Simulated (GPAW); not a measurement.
Here is a GPAW 26.7.0 calculation.

The input run.py:

```python
import numpy as np
from ase import Atoms
from ase.dft.bandgap import bandgap
from ase.io import write
from ase.units import GPa
from gpaw import GPAW, PW, setup_paths
from gpaw.spinorbit import soc_eigenstates

setup_paths.insert(0, '.')

atoms = Atoms(['Pt', 'Pt', 'Pt', 'Mn'],
              cell=[[3.9, 0.0, 0.0],
                    [0.0, 3.9, 0.0],
                    [0.0, 0.0, 3.9]],
              scaled_positions=[[0.5, 0.5, 0.0],
                                [0.5, 0.0, 0.5],
                                [0.0, 0.5, 0.5],
                                [0.0, 0.0, 0.0]],
              pbc=True)
atoms.set_initial_magnetic_moments([0.0, 0.0, 0.0, 4.0])

calc = GPAW(mode=PW(600),
            xc='PBEsol',
            kpts={'size': (7, 7, 7), 'gamma': True},
            occupations={'name': 'fermi-dirac', 'width': 0.05},
            nbands=54,
            convergence={'density': 1e-05, 'energy': 1e-05},
            maxiter=150,
            txt='gpaw.txt')
atoms.calc = calc
energy = atoms.get_potential_energy()
forces = atoms.get_forces()
stress = atoms.get_stress()
calc.write('gs.gpw')
write('result.traj', atoms)
print(f'Energy: {energy:.6f} eV')
print('Forces (eV/A):')
print(forces.round(4))
print('Stress (GPa):', (stress / GPa).round(3))
print('Moments:', calc.get_magnetic_moments().round(3))
print('Fermi level:', round(calc.get_fermi_level(), 4), 'eV')
print(f'Gap: {bandgap(calc)[0]:.4f} eV, direct: {bandgap(calc, direct=True)[0]:.4f} eV')

path = atoms.cell.bandpath('GXMGRX,MR', npoints=80, eps=1e-4)
bs_calc = calc.fixed_density(kpts=path, symmetry='off', nbands=73,
                             convergence={'bands': 'CBM+6.0', 'eigenstates': 1e-6}, txt='bands.txt')
bs = bs_calc.band_structure()
bs.write('bs.json')
print(f'Gap on the path: {bandgap(bs_calc)[0]:.4f} eV')

soc = soc_eigenstates(bs_calc, theta=54.7, phi=45)
np.savetxt('soc_bands.dat', soc.eigenvalues(), fmt='%.4f')
mesh = soc_eigenstates('gs.gpw', theta=54.7, phi=45)
np.savetxt('soc_mesh.dat', mesh.eigenvalues(), fmt='%.4f')
print('Fermi level with spin-orbit coupling:', round(mesh.fermi_level, 4), 'eV')
```

Potentials or basis: PAW data sets generated in the run's folder for this functional, pw.

Command:

```sh
$ gpaw-setup -f PBEsol Mn Pt
$ OMP_NUM_THREADS=1 python run.py
```

Question: Predict the pressure.

Answer: -4.6 GPa.

Question: Estimate the band gap along the path.

Answer: None (metal or under the smearing width).

Question: Predict the net moment.

Answer: 4.19 μB per cell.

Question: What does it give for the site moments?

Answer: Pt +0.14; Mn +3.63 μB.

Levels at the corners of the path, in eV from the Fermi level:
```csv
point,band 59,band 60,band 61,band 62,band 63,band 64,band 65,band 66,band 67,band 68
Γ,0.37,0.68,0.75,0.89,0.93,1.43,1.49,1.55,1.63,2.19
X,-1.77,-1.16,-0.66,-0.58,-0.20,0.49,0.62,0.85,0.87,1.38
M,-1.59,-1.53,-1.46,-1.37,-1.15,0.77,1.16,1.18,1.42,1.60
Γ,0.37,0.68,0.75,0.89,0.93,1.43,1.49,1.55,1.63,2.19
R,-0.35,-0.33,-0.31,-0.25,-0.22,0.15,0.24,0.27,0.31,0.39
X,-1.77,-1.16,-0.66,-0.58,-0.20,0.49,0.62,0.85,0.87,1.38
M,-1.59,-1.53,-1.46,-1.37,-1.15,0.77,1.16,1.18,1.42,1.60
R,-0.35,-0.33,-0.31,-0.25,-0.22,0.15,0.24,0.27,0.31,0.39
```

Caveat: spin-orbit coupling was added after a scalar SCF, so levels and gaps hold it while energy, forces, pressure and moments don't; this program's spin-orbit splittings come out too wide for heavy elements.

Run time: the PBEsol band structure behind this (4 atoms in its input) needed 5.5 min on one thread of Arm Neoverse V2. The host was shared with other jobs, which can slow a run.
